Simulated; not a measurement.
MnRh: the effect of functional

MnRh:

```
Rh Mn
1.0
     3.00286    0.00000    0.00000
     0.00000    3.00286    0.00000
     0.00000    0.00000    3.00286
Rh Mn
1 1
Direct
  0.50000 0.50000 0.50000
  0.00000 0.00000 0.00000
```

The cell isn't the ideal one: volume scaled by 0.96.

Alike in all runs:

| Quantity | Value |
| --- | --- |
| Program | unnamed code |
| Task | single point |
| Potentials or basis | built-in PAW |
| k mesh | 9 × 9 × 9 |
| Occupations | fermi-dirac, width 0.05 eV |
| Spin | collinear spin, ferromagnetic start |
| Starting moments | [0.6, 4.0] μB |

```csv
functional,cutoff,pressure (GPa),moment (μB)
LDA,420 eV (not typed: the program's choice for these potentials),?,?
PBEsol,420 eV (not typed: the program's choice for these potentials),-3.1,4.04
r2SCAN,500 eV (not typed: the program's choice for these potentials),3.9,4.10
```

**Question.** What does the run with functional LDA give?

**Answer.** Pressure -10.0 GPa; moment 4.02 μB.

Caveats: the PAW data sets come from PBE, with cores solved anew for the run's functional, which leaves a small shift of forces and pressure; the magnetic or orbital state may not be the lowest (some runs).

Runs at the PBE level aren't shown here.

Wall-clock times with 2 atoms in the input: PBEsol single point, 5.4 s; LDA single point, 5.8 s; r2SCAN single point, 9.2 s. They ran on one thread of Intel Xeon at 2.3 GHz. This isn't a like-for-like benchmark. The hosts were shared with other jobs. The program was a development build.
